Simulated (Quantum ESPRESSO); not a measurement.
The system is Te2Pd (Merenskyite).

```
Te Pd
1.0
     4.03650    0.00000    0.00000
    -2.01825    3.49571    0.00000
     0.00000    0.00000    5.12620
Te Pd
2 1
Direct
  0.66667 0.33333 0.75000
  0.33333 0.66667 0.25000
  0.00000 0.00000 0.00000
```

Base run:

```yaml
Program: Quantum ESPRESSO 7.5
Functional: PBEsol
Potentials_or_basis: GBRV 1.5 PBEsol
Cutoff: 612 eV
Density_cutoff: 4898 eV
k_mesh: 8 × 8 × 5
Occupations: fermi-dirac, width 0.05 eV
Spin: no spin polarisation
```

Its results: band gap on the k mesh none (metal or under the smearing width); pressure 3.5 GPa; largest force 0.898 eV/Å.

**Question.** The run is repeated on the same cell with these changes: functional from PBEsol to LDA; potentials or basis from GBRV 1.5 PBEsol to GBRV 1.5 LDA. What comes out?

**Answer.** Band gap on the k mesh none (metal or under the smearing width); pressure 1.5 GPa; largest force 0.760 eV/Å.

Caveats: the cell's inner coordinates are idealised or old, which leaves forces on the atoms; spin-orbit coupling is left out, which moves the levels of the heavy elements (some runs).

Wall-clock times with 3 atoms in the input: PBEsol single point, 32 s; LDA band structure, 56 s. They ran on 2 MPI ranks of Arm Neoverse V2. This isn't a like-for-like benchmark. The hosts were shared with other jobs, which can slow a run.
